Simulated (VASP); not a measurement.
BaFeO3: atomic charges with PBEsol

BaFeO3:

```
CELL_PARAMETERS angstrom
4.02000 0.00000 0.00000
0.00000 4.02000 0.00000
0.00000 0.00000 4.02000
ATOMIC_POSITIONS crystal
Ba 0.00000 0.00000 0.00000
Fe 0.50000 0.50000 0.50000
O 0.50000 0.00000 0.50000
O 0.00000 0.50000 0.50000
O 0.50000 0.50000 0.00000
```

| Quantity | Value |
| --- | --- |
| Program | VASP 6.6.1 |
| Task | atomic charges |
| Functional | PBEsol |
| Potentials or basis | VASP PAW PBE potentials, release 64 (Ba_sv, Fe, O) |
| Cutoff | 520 eV |
| k mesh | 7 × 7 × 7 |
| Occupations | gaussian, width 0.02 eV |
| Spin | collinear spin, ferromagnetic start |
| Starting moments | [0.0, 3.0, 0.0, 0.0, 0.0] μB |
| Further INCAR settings | ALGO = Fast; EDIFF = 1e-07 |

```yaml
Pressure: -10.5 GPa
Band_gap_on_the_k_mesh: none (metal or under the smearing width)
Net_moment: 3.87 μB per cell
Site_moments: Ba +0.02; Fe +3.13; O +0.18 μB
Valence_electrons_inside_the_program's_atomic_spheres: Ba 7.94; Fe 6.81; O 4.92
```

Levels at points of the mesh, in eV from the Fermi level:
Spin up:
| k point | band 16 | band 17 | band 18 | band 19 | band 20 | band 21 | band 22 | band 23 | band 24 |
| --- | --- | --- | --- | --- | --- | --- | --- | --- | --- |
| (0.00, 0.00, 0.00) | -1.71 | -1.71 | -1.71 | -0.85 | -0.85 | -0.85 | 4.63 | 4.63 | 5.92 |
Spin down:
```csv
k point,band 12,band 13,band 14,band 15,band 16,band 17,band 18,band 19,band 20,band 21
"(0.00, 0.00, 0.00)",-1.29,-1.29,-0.50,-0.50,-0.50,-0.42,-0.42,-0.42,0.41,0.41
```

It took 120 s on 1 thread of Intel(R) Xeon(R) Platinum 8559C (Emerald Rapids), on a shared host, peak memory 0.21 GiB.

Caveat: the PAW data sets were made with another functional, which shifts forces and pressure a little; a cell with one magnetic atom can't hold antiferromagnetic order, which such compounds often take; semilocal functionals often make such compounds metallic where correlation or magnetic order opens a gap, which also shifts bond lengths. With open d or f shells a metallic result of PBEsol can be an artefact of self-interaction; +U or a hybrid may open a gap.
